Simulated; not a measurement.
Runs of the program on GdPd3. Symmetry: Pm-3m, No. 221, cubic system. Conventional cell: a = 4.080 Å, b = 4.080 Å, c = 4.080 Å, α = 90.00°, β = 90.00°, γ = 90.00°. Around Gd (site symmetry m-3m) lie 12 Pd at 2.88 Å. Around Pd (site symmetry 4/mmm) lie 4 Gd at 2.88 Å and 8 Pd at 2.88 Å.

| task | level | cell | k mesh | smearing | points for each segment of the path | gap on the mesh (eV) | pressure (GPa) | moment (μB) |
| --- | --- | --- | --- | --- | --- | --- | --- | --- |
| phonons | PBE | as given | 5 × 5 × 5 | fermi-dirac 0.05 eV | - | none | - | 7.11 |
| band structure | PBE | as given | 7 × 7 × 7 | fermi-dirac 0.05 eV | 14 | none | 6.8 | 7.04 |
| single point | PBE | as given | 7 × 7 × 7 | gaussian 0.011 eV | - | none | 6.8 | 7.06 |
| relaxation of cell and atoms | PBE | relaxed | 7 × 7 × 7 | fermi-dirac 0.05 eV | - | - | 0.0 | 7.04 |
| phonons | PBEsol | as given | 5 × 5 × 5 | fermi-dirac 0.05 eV | - | none | - | (a) |

Alike in all rows: potentials or basis built-in PAW; spin collinear, ferromagnetic start; cutoff (eV) 420.

**Question.** Estimate the missing entries.

**Answer.** (a) 7.12.

Caveats: spin-orbit coupling is left out, which moves the levels of the heavy elements; without U or exact exchange the f levels are misplaced, which can close gaps and shift moments and volumes; the plane-wave basis is chosen anew once the cell has moved, so the energies of steps on either side of that aren't comparable (some runs); the PAW data sets come from PBE, with cores solved anew for the run's functional, which leaves a small shift of forces and pressure (some runs).

A k mesh can miss the band edges, and the runs leave out spin-orbit coupling on Gd, Pd.

A gap of «none» marks a metal or a gap under the smearing width.

Wall-clock times: PBE single point (4 atoms), 5.2 s; PBE band structure (4 atoms), 10 s; PBE cell relaxation (4 atoms), 23 s; PBE phonon run, 24 s; PBEsol phonon run, 24 s. They ran on 2 threads of Intel Xeon Platinum 8259CL (Skylake/Cascade Lake) or Intel Xeon Platinum 8488C (Sapphire Rapids). Launch command: `dft run input.yaml --threads 2 --pin off --max-ram 5632MiB --backend cpu --events-out ev --progress --plain --runs-dir out`. This isn't a like-for-like benchmark. The hosts were shared, so the times are rough. The program was a development build.
